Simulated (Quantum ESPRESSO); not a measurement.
# MgSe (F-43m) in Quantum ESPRESSO: a series of runs, part 2 of 2

Quantum ESPRESSO 7.5. Earlier steps stand in the parts before.

### 4 Relaxation of cell and atoms, PBEsol+D3(BJ)

The input, run.py:

```python
import numpy as np
from ase.calculators.espresso import Espresso, EspressoProfile
from ase.io import read

atoms = read('MgSe.cif')

input_data = {
    'control': {'calculation': 'scf', 'prefix': 'pwscf', 'outdir': './tmp', 'tprnfor': True, 'tstress': True, 'disk_io': 'low'},
    'system': {'ecutwfc': 86.0, 'nbnd': 20, 'input_dft': 'pbesol', 'occupations': 'smearing', 'smearing': 'fd', 'degauss': 0.00367493, 'vdw_corr': 'grimme-d3', 'dftd3_version': 4},
    'electrons': {'conv_thr': 4e-10, 'electron_maxstep': 120, 'mixing_beta': 0.5},
}
pseudopotentials = {'Se': 'Se.upf', 'Mg': 'Mg.upf'}
profile = EspressoProfile(command='mpirun -n 2 pw.x -nk 2', pseudo_dir='pseudo')
dft = Espresso(profile=profile, input_data=input_data, pseudopotentials=pseudopotentials, kpts=(8, 8, 8), koffset=(0, 0, 0))
atoms.calc = dft

from ase.optimize import LBFGS
from ase.filters import FrechetCellFilter
done = LBFGS(FrechetCellFilter(atoms), trajectory='opt.traj').run(fmax=0.02, steps=30)
print('converged', done)
print('cell (A)', np.round(atoms.cell.cellpar(), 5))
print(f'energy {atoms.get_potential_energy():.8f} eV')
print('forces (eV/A)')
print(np.round(atoms.get_forces(), 6))
print('stress (eV/A^3, Voigt)')
print(np.round(atoms.get_stress(), 8))
print(f'Fermi level {dft.get_fermi_level():.4f} eV')
```

The input, MgSe.cif:

```cif
data_MgSe
_cell_length_a 4.19869781
_cell_length_b 4.19869781
_cell_length_c 4.19869781
_cell_angle_alpha 60.00000000
_cell_angle_beta 60.00000000
_cell_angle_gamma 60.00000000
_space_group_name_H-M_alt 'P1'
_space_group_name_Hall 'P 1'
_space_group_IT_number 1
loop_
_space_group_symop_operation_xyz
'x,y,z'
loop_
_atom_site_label
_atom_site_type_symbol
_atom_site_symmetry_multiplicity
_atom_site_Wyckoff_symbol
_atom_site_fract_x
_atom_site_fract_y
_atom_site_fract_z
_atom_site_occupancy
Se1 Se 1 a 0.7500000000 0.7500000000 0.7500000000 1
Mg1 Mg 1 a 0.0000000000 0.0000000000 0.0000000000 1
```

Potentials or basis: PseudoDojo 0.4.1 SR PBE standard.

On the command line:

```
$ OMP_NUM_THREADS=1 python run.py
```

Output:

```text
Step          Energy          fmax
LBFGS:    0    -4908.183852        0.231245
LBFGS:    1    -4908.185933        0.193449
LBFGS:    2    -4908.190592        0.006107
converged True
cell (A) [ 4.15648  4.15648  4.15648 60.      60.      60.     ]
energy -4908.19059190 eV
forces (eV/A)
[[-0.e+00 -0.e+00  2.e-06]
 [ 0.e+00  0.e+00 -2.e-06]]
stress (eV/A^3, Voigt)
[-0.00024056 -0.00024056 -0.00024056 -0.          0.         -0.        ]
Fermi level 6.3125 eV
```

espresso.pwi:

```text
&CONTROL
   calculation      = 'scf'
   tstress          = .true.
   tprnfor          = .true.
   outdir           = './tmp'
   prefix           = 'pwscf'
   disk_io          = 'low'
   pseudo_dir       = 'pseudo'
/
&SYSTEM
   nbnd             = 20
   ecutwfc          = 86.0
   occupations      = 'smearing'
   degauss          = 0.00367493
   smearing         = 'fd'
   input_dft        = 'pbesol'
   vdw_corr         = 'grimme-d3'
   dftd3_version    = 4
   ntyp             = 2
   nat              = 2
   ibrav            = 0
/
&ELECTRONS
   electron_maxstep = 120
   conv_thr         = 4e-10
   mixing_beta      = 0.5
/
&IONS
/
&CELL
/
&FCP
/
&RISM
/
ATOMIC_SPECIES
Se 78.971 Se.upf
Mg 24.305 Mg.upf

K_POINTS automatic
8 8 8  0 0 0

CELL_PARAMETERS angstrom
4.15648013375636 0.00000000000000 0.00000000000000
2.07824006687818 3.59961738615835 0.00000000000000
2.07824006687818 1.19987246205278 3.39375181790609

ATOMIC_POSITIONS angstrom
Se 6.2347202006 3.5996173862 2.5453139119  
Mg 0.0000000000 0.0000000000 -0.0000000484
```

espresso.pwo:

```text
This program is part of the open-source Quantum ESPRESSO suite
     for quantum simulation of materials; please cite
         "P. Giannozzi et al., J. Phys.:Condens. Matter 21 395502 (2009);
         "P. Giannozzi et al., J. Phys.:Condens. Matter 29 465901 (2017);
         "P. Giannozzi et al., J. Chem. Phys. 152 154105 (2020);
     in publications or presentations arising from this work. More details at

Warning: card &CELL ignored
Warning: card &FCP ignored
Warning: card &RISM ignored

     IMPORTANT: XC functional enforced from input :
     Exchange-correlation= PBESOL
                           (   1   4  10   8   0   0   0)
     Any further DFT definition will be discarded
     Please, verify this is what you really want

     Message from routine setup:
[... 7 lines left out ...]
     --------------------
     sticks:   dense  smooth     PW     G-vecs:    dense   smooth      PW
     Sum        1483    1483    433                36853    36853    5817

     Using Slab Decomposition

     bravais-lattice index     =            0
     lattice parameter (alat)  =       7.8546  a.u.
     unit-cell volume          =     342.6563 (a.u.)^3
     number of atoms/cell      =            2
     number of atomic types    =            2
     number of electrons       =        26.00
     number of Kohn-Sham states=           20
     kinetic-energy cutoff     =      86.0000  Ry
     charge density cutoff     =     344.0000  Ry
     scf convergence threshold =      4.0E-10
     mixing beta               =       0.5000
     number of iterations used =            8  plain     mixing
     Exchange-correlation= PBESOL
                           (   1   4  10   8   0   0   0)

     celldm(1)=   7.854609  celldm(2)=   0.000000  celldm(3)=   0.000000
     celldm(4)=   0.000000  celldm(5)=   0.000000  celldm(6)=   0.000000

     crystal axes: (cart. coord. in units of alat)
               a(1) = (   1.000000   0.000000   0.000000 )
               a(2) = (   0.500000   0.866025   0.000000 )
               a(3) = (   0.500000   0.288675   0.816497 )

     reciprocal axes: (cart. coord. in units 2 pi/alat)
               b(1) = (  1.000000 -0.577350 -0.408248 )
               b(2) = (  0.000000  1.154701 -0.408248 )
               b(3) = (  0.000000  0.000000  1.224745 )

     PseudoPot. # 1 for Se read from file:
     Se.upf
     Pseudo is Norm-conserving + core correction, Zval = 16.0
     Generated using ONCVPSP code by D. R. Hamann
     Using radial grid of 1214 points,  6 beta functions with:
                l(1) =   0
                l(2) =   0
                l(3) =   1
                l(4) =   1
                l(5) =   2
                l(6) =   2

     PseudoPot. # 2 for Mg read from file:
     Mg.upf
     Pseudo is Norm-conserving, Zval = 10.0
     Generated using ONCVPSP code by D. R. Hamann
     Using radial grid of 1510 points,  4 beta functions with:
                l(1) =   0
                l(2) =   0
                l(3) =   1
                l(4) =   1

     atomic species   valence    mass     pseudopotential
     Se               16.00    78.97100     Se( 1.00)
     Mg               10.00    24.30500     Mg( 1.00)

      6 Sym. Ops. (no inversion) found

   Cartesian axes

     site n.     atom                  positions (alat units)
         1        Se     tau(   1) = (   1.5000000   0.8660254   0.6123724  )
         2        Mg     tau(   2) = (   0.0000000   0.0000000  -0.0000000  )

     --------------------------------------------
     DFT-D3 Dispersion Correction (3-body terms):
     --------------------------------------------
       Reference C6 values for interpolation:

         atom   Coordination number   C6
         Mg         0.000          1366.75
         Mg         0.963           902.54
         Mg         1.950           351.12
         Se         0.000           427.35
         Se         0.990           427.57
         Se         1.981           421.05

       Values used:

         atom   Coordination number  R0_AB[au]  C6      C8
         Se         4.064            3.332    421.05  29958.36
         Mg         4.450            3.292    351.12  31436.69

         Molecular C6 ( Ry / a.u.^6 ) =      1520.77

     number of k points=    65  Fermi-Dirac smearing, width (Ry)=  0.0037
                       cart. coord. in units 2pi/alat
        k(    1) = (   0.0000000   0.0000000   0.0000000), wk =   0.0039062
        k(    2) = (   0.0000000   0.0000000   0.1530931), wk =   0.0078125
        k(    3) = (   0.0000000   0.0000000   0.3061862), wk =   0.0078125
        k(    4) = (   0.0000000   0.0000000   0.4592793), wk =   0.0078125
        k(    5) = (   0.0000000   0.0000000  -0.6123724), wk =   0.0039062
        k(    6) = (   0.0000000   0.1443376  -0.0510310), wk =   0.0234375
[... 57 lines left out ...]
        k(   64) = (   0.2500000  -0.5773503  -0.5613414), wk =   0.0468750
        k(   65) = (   0.2500000  -0.5773503  -0.4082483), wk =   0.0234375

     Dense  grid:    36853 G-vectors     FFT dimensions: (  48,  48,  48)

     Initial potential from superposition of free atoms

     starting charge      25.9991, renormalised to      26.0000
     Starting wfcs are   14 randomized atomic wfcs +    6 random wfcs

     Self-consistent Calculation

     iteration #  1     ecut=    86.00 Ry     beta= 0.50
     Davidson diagonalization with overlap
     ethr =  1.00E-02,  avg # of iterations =  6.8

     Threshold (ethr) on eigenvalues was too large:
     Diagonalizing with lowered threshold

     Davidson diagonalization with overlap
     ethr =  3.24E-04,  avg # of iterations =  2.1

     total energy              =    -360.73244962 Ry
     estimated scf accuracy    <       0.08434347 Ry

     iteration #  2     ecut=    86.00 Ry     beta= 0.50
     Davidson diagonalization with overlap
     ethr =  3.24E-04,  avg # of iterations =  2.1
[... 43 lines left out ...]
     total energy              =    -360.74538628 Ry
     estimated scf accuracy    <          7.4E-10 Ry

     iteration #  9     ecut=    86.00 Ry     beta= 0.50
     Davidson diagonalization with overlap
     ethr =  2.83E-12,  avg # of iterations =  2.0

     End of self-consistent calculation

          k = 0.0000 0.0000 0.0000 (  4645 PWs)   bands (ev):

   -69.4335 -40.7605 -40.7605 -40.7605 -40.7536 -40.7536 -36.1292 -36.1292
   -36.1292  -7.1187   4.6385   4.6385   4.6385   7.2830  11.8171  11.8171
    11.8171  15.0477  15.0477  16.4314

          k = 0.0000 0.0000 0.1531 (  4618 PWs)   bands (ev):

   -69.4334 -40.7605 -40.7605 -40.7604 -40.7536 -40.7536 -36.1295 -36.1293
   -36.1293  -7.0397   3.8261   4.5756   4.5756   8.0487  11.6486  11.9986
    11.9986  14.4603  14.4603  16.3291
[... 373 lines left out ...]
          k = 0.2500-0.5774-0.4082 (  4604 PWs)   bands (ev):

   -69.4334 -40.7602 -40.7602 -40.7600 -40.7537 -40.7536 -36.1312 -36.1304
   -36.1299  -6.3236   1.8972   2.5898   3.7155   8.8391  11.0675  13.8600
    14.1807  14.4776  16.1552  19.9322

     the Fermi energy is     6.3125 ev

!    total energy              =    -360.74538628 Ry
     estimated scf accuracy    <          5.7E-12 Ry
     smearing contrib. (-TS)   =      -0.00000000 Ry
     internal energy E=F+TS    =    -360.74538628 Ry

     The total energy is F=E-TS. E is the sum of the following terms:
     one-electron contribution =    -252.77864969 Ry
     hartree contribution      =     125.70986245 Ry
     xc contribution           =     -63.59899927 Ry
     ewald contribution        =    -170.04089884 Ry
     DFT-D3 Dispersion         =      -0.03670093 Ry

     convergence has been achieved in   9 iterations

     Forces acting on atoms (cartesian axes, Ry/au):

     atom    1 type  1   force =    -0.00000000   -0.00000000    0.00000006
     atom    2 type  2   force =     0.00000000    0.00000000   -0.00000006

     Total force =     0.000000     Total SCF correction =     0.000000
     SCF correction compared to forces is large: reduce conv_thr to get better values

     Computing stress (Cartesian axis) and pressure

          total   stress  (Ry/bohr**3)                   (kbar)     P=        0.39
   0.00000262   0.00000000  -0.00000000            0.39        0.00       -0.00
   0.00000000   0.00000262   0.00000000            0.00        0.39        0.00
  -0.00000000   0.00000000   0.00000262           -0.00        0.00        0.39

=------------------------------------------------------------------------------=
   JOB DONE.
=------------------------------------------------------------------------------=
```

Results:

```yaml
Free_energy: -4908.1910 eV
Relaxed_volume: 25.39 Å³/atom
Relaxed_cell: a = 4.156 Å, b = 4.156 Å, c = 4.156 Å, α = 60.00°, β = 60.00°, γ = 60.00°
Space_group_after_relaxing_to_0.05_Å: F-43m (No. 216)
Energy_gained_by_relaxing: 3.4 meV/atom
Ionic_steps: 3
Pressure_after_relaxing: 0.0 GPa
Band_gap_on_the_k_mesh: 2.64 eV, direct
```

The path:
```
step  energy change (eV)  largest force (eV/Å)  pressure (GPa)  volume (Å³)
   1              0.0000                0.0000           -1.42        52.34
   2             -0.0021                0.0000           -1.19        52.08
   3             -0.0067                0.0000            0.04        50.78
```

Final structure:
```
Se Mg
1.0
     4.15648    0.00000    0.00000
     2.07824    3.59962    0.00000
     2.07824    1.19987    3.39375
Se Mg
1 1
Direct
  0.75000 0.75000 0.75000
  0.00000 0.00000 0.00000
```

Caveat: the potentials were made for another functional, which shifts forces and pressure. PBEsol gaps usually lie below the measured ones, often by a third to a half.

### 5 The runs side by side

| level | ASE optimiser | gap on the mesh (eV) | pressure (GPa) | relaxed volume (Å³/atom) |
| --- | --- | --- | --- | --- |
| PBEsol | FIRE | 2.52 | 0.0 | - |
| PBEsol+D3 | BFGS | 2.64 | 0.0 | 25.44 |
| PBEsol+D3(BJ) | LBFGS | 2.64 | 0.0 | 25.39 |

Alike in all rows: task relaxation of cell and atoms; potentials or basis PseudoDojo 0.4.1 SR PBE standard; no spin polarisation; cell relaxed; k mesh 8 × 8 × 8; cutoff (eV) 1170; smearing fermi-dirac 0.05 eV.

Caveats: the potentials were made for another functional, which shifts forces and pressure; the relaxation stopped at its first step, so nothing moved (some runs).

Absolute energies hang on the potentials; compare differences alone.
